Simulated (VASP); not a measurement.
## ZnCu2: equation of state with PBE

The system is ZnCu2.

```xyz
3
Lattice="2.5838 0.0000 0.0000 -1.2919 2.2377 0.0000 0.0000 0.0000 6.2934" Properties=species:S:1:pos:R:3 pbc="T T T"
Zn    0.0000    0.0000    0.0000
Cu    1.2919    0.7459    2.1263
Cu    0.0000    1.4918    4.1671
```

The cell comes from a database or a generator and needn't be the stable form of this composition.

```yaml
Program: VASP 6.6.1
Task: equation of state
Functional: PBE
Potentials_or_basis: VASP PAW PBE potentials, release 64 (Zn, Cu)
Cutoff: 520 eV
k_mesh: 12 × 12 × 4
Occupations: fermi-dirac, width 0.05 eV
Spin: no spin polarisation
```

```yaml
Equilibrium_volume: 12.78 Å³/atom
Bulk_modulus_at_fixed_shape_and_positions: 118 GPa
Pressure_derivative_of_the_bulk_modulus: 5.1
```

Energy against volume, from the lowest point:
```tsv
volume (Å³/atom)	energy (meV/atom)
11.401	68.92
11.644	44.84
11.886	26.57
12.129	13.49
12.371	5.03
12.614	0.68
12.857	0.00
```

All runs of the series together: 7.8 min on 1 thread of AMD EPYC 7R43 64-Core Processor (Zen 3), on a shared host.

Caveat: the cell was scaled at fixed shape and fractional positions, which overstates the stiffness of a crystal with free parameters, most of all of layers and chains.
